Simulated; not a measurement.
## Notes on GaMo$_{3}$

```
Ga Mo
1.0
     4.98643    0.00000    0.00000
     0.00000    4.98643    0.00000
     0.00000    0.00000    4.98643
Ga Mo
2 6
Cartesian
  0.0000 0.0000 0.0000
  2.4932 2.4932 2.4932
  1.2466 0.0000 2.4932
  2.4932 3.7398 0.0000
  3.7398 0.0000 2.4932
  2.4932 1.2466 0.0000
  0.0000 2.4932 3.7398
  0.0000 2.4932 1.2466
```

Method: PBE, collinear spin; PAW, plane waves to 420 eV, 4×4×4 Γ-centred mesh, cold occupations (width 0.1399 eV), atoms fixed.

The state carries no moments; the state need not be the lowest.

Problem. What happens at the Fermi level?

Solution. It is a metal, with about 4.1 states/eV a cell as the mean within 0.25 eV of the Fermi level, mostly Mo d (91 %).

Problem. What do density and ELF say about some of the short contacts?

Solution. Mo–Mo at 2.49 Å: least valence density 0.57 e/Å³ and ELF 0.31 there. Ga–Mo at 2.79 Å: least valence density 0.27 e/Å³ and ELF 0.25 there. Both are smooth PAW fields, read partly inside the augmentation spheres.

Problem. How is the charge shared?

Solution. Bader charges in e: Ga -0.22, Mo +0.07. In the mean Mo gives up most and Ga takes most, against the order of Pauling's electronegativities.

Problem. What does the stress say?

Solution. The pressure is -2.2 GPa (compression positive), so with the atoms held at these fractions the cell would first shrink.

Problem. What is the formation energy?

Solution. -0.14 eV an atom against the elements' usual phases (free molecules for gases, crystals otherwise, with no correction for O₂ or N₂), so it is bound against them; other compounds may still compete. Relaxing would lower it.

Origin: a database entry at a rescaled volume. Caveats: the input typed no starting moments; the k mesh is coarse if the cell is a metal.

Timing: the run behind this (8 atoms in its input) took 54 s (wall time) on one thread (processor not recorded). The program was a development build.
